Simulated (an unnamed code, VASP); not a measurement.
# GaN in VASP and in the unnamed code

```
CELL_PARAMETERS angstrom
0.00000 2.10577 2.10577
2.10577 0.00000 2.10577
2.10577 2.10577 0.00000
ATOMIC_POSITIONS crystal
Ga 0.00000 0.00000 0.00000
N 0.50000 0.50000 0.50000
```

Alike in both runs: task single point; functional PBEsol; k mesh 14 × 14 × 14; occupations gaussian, width 0.05 eV; no spin polarisation.

|  | VASP | unnamed code |
| --- | --- | --- |
| version | VASP 6.6.1 | unnamed code |
| potentials or method | VASP PAW PBE potentials, release 64 (Ga_d, N) | scalar-relativistic, plane waves, PAW |
| plane-wave cutoff (eV) | 520 | 420 |
| valence electrons in the cell | 18 | 18 |

VASP gave:

* gap on the k mesh at the Fermi level (eV): 0.58
* least direct gap on the mesh (eV): 2.89
* pressure (GPa): 1.9

Q: What did the unnamed code give for the same quantities?

A: gap on the k mesh at the Fermi level (eV): 0.59; least direct gap on the mesh (eV): 2.88; pressure (GPa): 1.3.

Caveats: the PAW data sets were made with another functional, which shifts forces and pressure a little (VASP). A k mesh can miss the band edges.

How long it took:

- unnamed code: 0.99 s of wall time on 1 thread (processor not recorded), started by `dft run input.yaml --threads 1 --pin off --max-ram 1331MiB --backend cpu --events-out ev --progress --plain --runs-dir out`.

Each run was timed once on a host shared with other jobs, which can slow it. A time includes anything else that the run computed. The unnamed code was a development build. These times show the scale of the cost.
